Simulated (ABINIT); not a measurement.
## PtS in ABINIT: the effect of functional

PtS:

```xyz
4
Lattice="3.4945 0.0000 0.0000 0.0000 3.4945 0.0000 0.0000 0.0000 6.1163" Properties=species:S:1:pos:R:3 pbc="T T T"
Pt    0.0000    1.7472    0.0000
Pt    1.7472    0.0000    3.0581
S     0.0000    0.0000    1.5291
S     0.0000    0.0000    4.5872
```

The cell comes from a database or a generator and needn't be the stable form of this composition.

Alike in all runs:

```yaml
Program: ABINIT 10.8.3 (patched build)
Task: band structure
k_mesh: 8 × 8 × 5
Occupations: fermi-dirac, width 0.05 eV
Spin: no spin polarisation
```

```csv
functional,potentials or basis,cutoff,gap on the mesh (eV),pressure (GPa)
LDA,JTH PAW LDA v2.0,544 eV,0.26,-5.5
PBEsol,JTH PAW PBE v2.0,544 eV,0.29,-1.8
r2SCAN,JTH PAW PBE v2.0,653 eV,?,?
```

Problem. What does the run with functional r2SCAN give?

Solution. gap on the mesh 0.64 eV; pressure 0.7 GPa.

Caveats: spin-orbit coupling is left out, which moves the levels of the heavy elements; the atomic spheres overlap; the PAW data sets were made with another functional, which shifts forces and pressure a little (some runs).

Wall times with 4 atoms in the input: LDA band structure, 2.1 min; PBEsol band structure, 2.3 min; r2SCAN band structure, 7.7 min. They ran on one thread of Intel Xeon 6975P-C (Granite Rapids). Launch command: `abinit run.abi > log 2>&1`. The times give a sense of scale, and aren't a controlled comparison. The hosts were shared, so the times are rough.
